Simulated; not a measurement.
Crystal: ZrO2.

```
CELL_PARAMETERS angstrom
5.42060 0.00000 0.00000
-1.93807 5.06841 0.00000
-1.70992 -2.48582 4.88659
ATOMIC_POSITIONS crystal
Zr 0.50000 0.00000 0.00000
Zr 0.68254 0.81711 0.49966
Zr 0.31746 0.18289 0.50034
O 0.32644 0.82661 0.23045
O 0.87397 0.03165 0.28554
O 0.46460 0.62533 0.71211
O 0.12603 0.96835 0.71446
O 0.53540 0.37467 0.28789
O 0.67356 0.17339 0.76955
```

The cell comes from a database or a generator and needn't be the stable form of this composition.

Base run:

- Program: an electronic-structure code
- Functional: PBE
- Potentials or basis: built-in PAW
- Cutoff: 420 eV (not typed: the program's choice for these potentials)
- k mesh: 6 × 6 × 6
- Occupations: fermi-dirac, width 0.05 eV
- Spin: no spin polarisation
- Hubbard terms: Zr d U = 6 eV

Its results: band gap on the k mesh 5.16 eV, direct; pressure 8.0 GPa; largest force 0.325 eV/Å.

The run is repeated on the same cell with these changes: hubbard terms from Zr d U = 6 eV to Zr d U = 5 eV. What comes out?

Band gap on the k mesh 5.01 eV, indirect (least direct gap 5.14 eV); pressure 6.9 GPa; largest force 0.286 eV/Å.

Time and hardware: two timed runs behind this (PBE+U band structure; inputs of 9 atoms) needed 17 s of wall time each, on 4 threads of Arm Neoverse V2. Launch command: `dft run input.yaml --threads 4 --pin off --max-ram 11264MiB --backend cpu --events-out ev --progress --plain --runs-dir out`. The hosts were shared, and the program was a development build.
